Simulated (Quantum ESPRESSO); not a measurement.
SiO2:

```
CELL_PARAMETERS angstrom
4.91497 0.00000 0.00000
-2.45748 4.25649 0.00000
0.00000 0.00000 5.43130
ATOMIC_POSITIONS crystal
Si 0.46891 0.00000 0.33333
Si 0.00000 0.46891 0.66667
Si 0.53109 0.53109 0.00000
O 0.85583 0.58661 0.88178
O 0.73078 0.14417 0.54844
O 0.41339 0.26922 0.21511
O 0.14417 0.73078 0.45156
O 0.58661 0.85583 0.11822
O 0.26922 0.41339 0.78489
```

The cell comes from a database or a generator and needn't be the stable form of this composition.

Base run:

- Program: Quantum ESPRESSO 7.5
- Functional: r2SCAN
- Potentials or basis: SG15 PBE 1.2
- Cutoff: 1197 eV
- Density cutoff: 4789 eV
- k mesh: 6 × 6 × 5
- Occupations: fermi-dirac, width 0.05 eV
- Spin: no spin polarisation

Its results: band gap on the k mesh 6.53 eV, indirect (least direct gap 6.82 eV); pressure 1.6 GPa; largest force 0.146 eV/Å.

Question: The run is repeated on the same cell with these changes: functional from r2SCAN to PBEsol; potentials or basis from SG15 PBE 1.2 to GBRV 1.5 PBEsol; cutoff from 1197 eV to 612 eV; density cutoff from 4789 eV to 4898 eV. What comes out?

Answer: Band gap on the k mesh 5.86 eV, indirect (least direct gap 6.16 eV); pressure 2.9 GPa; largest force 0.208 eV/Å.

Caveats: the potentials were made for another functional, which shifts forces and pressure (some runs); some levels on the path didn't converge (some runs).

Wall-clock times with 9 atoms in the input: PBEsol band structure, 2.4 min; r2SCAN band structure, 25 min. They ran on 2 MPI ranks of Arm Neoverse V1. The times give a sense of scale, and aren't a controlled comparison. The hosts were shared with other jobs, which can slow a run.
